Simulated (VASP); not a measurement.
Set up this calculation in VASP 6.6.1, as the native input.

* Task: band structure
* Functional: PBE
* Potentials or basis: VASP PAW PBE potentials, release 64 (As, Mn, Cr)
* Cutoff: 500 eV
* k mesh: 8 × 8 × 5
* Occupations: fermi-dirac, width 0.05 eV
* Spin: collinear spin, ferromagnetic start
* Starting moments: [0.0, 0.0, 4.0, 4.0, 3.0, 3.0] μB
* Further INCAR settings: ALGO = Normal; EDIFF = 1e-06

The structure of MnCrAs lies in POSCAR:

```
MnCrAs
1.0
    3.5779930000      0.0000000000      0.0000000000
    0.0000000000      3.5779930000      0.0000000000
    0.0000000000      0.0000000000      6.1262650000
As Mn Cr
2 2 2
Direct
    0.5000000000      0.0000000000      0.7280640000
    0.0000000000      0.5000000000      0.2719360000
    0.5000000000      0.5000000000      0.0000000000
    0.0000000000      0.0000000000      0.0000000000
    0.5000000000      0.0000000000      0.3347100000
    0.0000000000      0.5000000000      0.6652900000
```

The cell comes from a database or a generator and needn't be the stable form of this composition.

The input as run:

INCAR

```
ALGO = Normal
EDIFF = 1E-6
ENCUT = 500
GGA = PE
ISIF = 2
ISMEAR = -1
ISPIN = 2
LASPH = True
LCHARG = False
LMAXMIX = 4
LORBIT = 11
LREAL = False
LWAVE = False
MAGMOM = 0 0 4 4 3 3
NELM = 100
PREC = Accurate
SIGMA = 0.05
```

KPOINTS

```
k-points
0
Gamma
  8 8 5
```

KPOINTS_OPT

```
path GXMGZRAZ,XR,MA
15
line-mode
reciprocal
 0.0000000000  0.0000000000  0.0000000000  G
 0.0000000000  0.5000000000  0.0000000000  X

 0.0000000000  0.5000000000  0.0000000000  X
 0.5000000000  0.5000000000  0.0000000000  M

 0.5000000000  0.5000000000  0.0000000000  M
 0.0000000000  0.0000000000  0.0000000000  G

 0.0000000000  0.0000000000  0.0000000000  G
 0.0000000000  0.0000000000  0.5000000000  Z

 0.0000000000  0.0000000000  0.5000000000  Z
 0.0000000000  0.5000000000  0.5000000000  R

 0.0000000000  0.5000000000  0.5000000000  R
 0.5000000000  0.5000000000  0.5000000000  A

 0.5000000000  0.5000000000  0.5000000000  A
 0.0000000000  0.0000000000  0.5000000000  Z

 0.0000000000  0.5000000000  0.0000000000  X
 0.0000000000  0.5000000000  0.5000000000  R

 0.5000000000  0.5000000000  0.0000000000  M
 0.5000000000  0.5000000000  0.5000000000  A
```

Potentials or basis: VASP PAW PBE potentials, release 64 (As, Mn, Cr).

Command:

```sh
$ cat potpaw_PBE.64/As/POTCAR potpaw_PBE.64/Mn/POTCAR potpaw_PBE.64/Cr/POTCAR > POTCAR
$ mpirun -np 1 vasp_std > vasp.out
```

It gave:

The pressure is 1.2 GPa. The largest force is 0.270 eV/Å and the band gap along the path is none (metal or under the smearing width). The net moment is 6.00 μB per cell. The site moments are As -0.07; Mn +1.63; Cr +1.40 μB. The valence electrons inside the program's atomic spheres are As 2.92; Mn 6.00; Cr 5.33.

Caveat: only a ferromagnetic start was run, and an antiferromagnetic order may lie lower in energy.

Wall time 6.2 min on 1 thread of AMD EPYC 9R45 96-Core Processor (Zen 5), with other jobs on the host, peak memory 0.38 GiB.
